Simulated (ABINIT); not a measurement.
SnS:

```
Sn S
1.0
     0.00000    3.26514    3.26514
     3.26514    0.00000    3.26514
     3.26514    3.26514    0.00000
Sn S
1 1
Direct
  0.00000 0.00000 0.00000
  0.25000 0.25000 0.25000
```

Measurements of this composition are mostly on another form, of space group No. 62.

Program: ABINIT 10.8.3 (patched build). Alike in all runs: task band structure; no spin polarisation; cell as given; k mesh 7 × 7 × 7; smearing fermi-dirac 0.05 eV.

Q: Order these runs on this cell by their band gap on the k mesh, lowest first.
A. level TB-mBJ; potentials or basis JTH PAW LDA v2.0; cutoff (eV) 707; fine-grid cutoff 1306.15 eV
B. level r2SCAN; potentials or basis JTH PAW PBE v2.0; cutoff (eV) 707; fine-grid cutoff 1306.15 eV
C. level LDA; potentials or basis JTH PAW LDA v2.0; cutoff (eV) 599; fine-grid cutoff 1197.3 eV

A: C (0.29 eV), B (0.46 eV), A (1.14 eV).

Caveats: spin-orbit coupling is left out, which moves the levels of the heavy elements; the mesh misses the band edges, which the band path finds closer together; the constant c of TB-mBJ comes from the pseudo density here, which moves gaps by up to 0.3 eV between sets of potentials (some runs).

Wall-clock times with 2 atoms in the input: LDA band structure, 1.7 min; r2SCAN band structure, 8.7 min; TB-mBJ band structure, 14 min. They ran on one thread of Intel Xeon Platinum 8488C (Sapphire Rapids). Launch command: `abinit run.abi > log 2>&1`. This isn't a like-for-like benchmark. The hosts were shared with other jobs.
